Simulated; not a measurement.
# ZrO$_{2}$: ab initio molecular dynamics

The calculation used DFT PBEsol, scalar-relativistic, plane waves, PAW. The runs took a 420 eV cutoff, a shifted (0.5, 0.5, 0.5 steps) 2×2×2 mesh and Fermi–Dirac smearing (0.22 eV). The mesh is coarse. No spin polarisation.

18 atoms, starting at 1.10 times the perfect crystal's volume (space group Fm-3m, not the usual structure, the cell as given, not relaxed at this level); Langevin thermostat at 2600 K (friction 0.05 fs⁻¹), fixed cell; 91 steps of 2 fs. The run is short and not equilibrated.

First frame:

```
Zr O
1.0
    -2.61683    2.61683    5.23366
    -5.23366   -2.61683    2.61683
     2.61683   -2.61683    5.23366
Zr O
6 12
Direct
  0.00000 0.00000 0.00000
  0.33333 0.33333 0.00000
  0.16667 0.66667 0.50000
  0.50000 0.00000 0.50000
  0.66667 0.66667 0.00000
  0.83333 0.33333 0.50000
  0.29167 0.66667 0.12500
  0.62500 0.00000 0.12500
  0.45833 0.33333 0.62500
  0.79167 0.66667 0.62500
  0.95833 0.33333 0.12500
  0.12500 0.00000 0.62500
  0.87500 0.00000 0.37500
  0.20833 0.33333 0.37500
  0.04167 0.66667 0.87500
  0.37500 0.00000 0.87500
  0.54167 0.66667 0.37500
  0.70833 0.33333 0.87500
```

| Item | Value |
| --- | --- |
| Mean temperature over the second half | 2676 K |
| Mean pressure over the second half (kinetic part included) | 3.0 GPa |
| Mean potential energy above the perfect crystal (as given, at volume ratio 1; besides heat the difference comes from the volume, 10 % larger; its own run had another smearing, without effect beside its gap) | 381 meV/atom |
| Mean-square drift of O from first to last step (mean shift of all atoms removed) | 0.26 Å² |
| Mean-square drift of Zr from first to last step (mean shift of all atoms removed) | 0.10 Å² |

Pair distribution functions g(r), second half of the run, up to half the cell's height:

```csv
r (Å),O-O,O-Zr
1.65,0.0,0.0
1.75,0.0,0.2
1.85,0.0,1.4
1.95,0.1,2.8
2.05,0.1,3.5
2.15,0.3,3.6
2.25,0.8,3.0
2.35,1.1,2.2
2.45,1.6,2.1
2.55,1.6,1.3
```

Along the run (potential energy from its first value; pressure with the kinetic part):

| t (fs) | T (K) | ΔE_pot (meV/atom) | P (GPa) |
| --- | --- | --- | --- |
| 0.0 | 2456 | 0.0 | -17.6 |
| 6.0 | 2987 | 46.0 | -14.7 |
| 12.0 | 1779 | 172.2 | -10.7 |
| 18.0 | 1881 | 237.7 | -7.0 |
| 24.0 | 1701 | 269.5 | -4.3 |
| 30.0 | 2065 | 318.2 | -0.6 |
| 36.0 | 1645 | 335.3 | 0.9 |
| 42.0 | 1925 | 270.9 | -1.1 |
| 48.0 | 3658 | 196.2 | -2.1 |
| 54.0 | 3571 | 205.6 | -0.9 |
| 60.0 | 3288 | 258.9 | 2.4 |
| 66.0 | 3029 | 327.9 | 5.8 |
| 72.0 | 2984 | 301.4 | 4.9 |
| 78.0 | 2984 | 273.4 | 1.9 |
| 84.0 | 2566 | 318.0 | 1.8 |
| 90.0 | 2712 | 354.6 | 3.8 |
| 96.0 | 3137 | 403.2 | 6.1 |
| 102.0 | 3516 | 456.5 | 7.4 |
| 108.0 | 3442 | 411.7 | 4.4 |
| 114.0 | 3780 | 329.4 | 2.6 |
| 120.0 | 3331 | 281.7 | 2.3 |
| 126.0 | 2611 | 327.4 | 5.0 |
| 132.0 | 1860 | 348.3 | 6.0 |
| 138.0 | 2993 | 280.7 | 2.5 |
| 144.0 | 2436 | 239.4 | -1.4 |
| 150.0 | 2087 | 239.8 | 0.3 |
| 156.0 | 2389 | 252.7 | 2.8 |
| 162.0 | 2290 | 282.9 | 5.3 |
| 168.0 | 2286 | 243.0 | 3.6 |
| 174.0 | 2552 | 202.1 | -0.1 |
| 180.0 | 2072 | 221.5 | -1.5 |

Wall time of the runs with 18 atoms in the input: PBEsol single point, 1.2 s; PBEsol dynamics run, 1.7 min. They ran on 4 threads (processor not recorded). Launch command: `dft run input.yaml --threads 4 --pin off --max-ram 5120MiB --backend cpu --events-out ev --progress --plain --runs-dir out`. This isn't a like-for-like benchmark. The program was a development build.
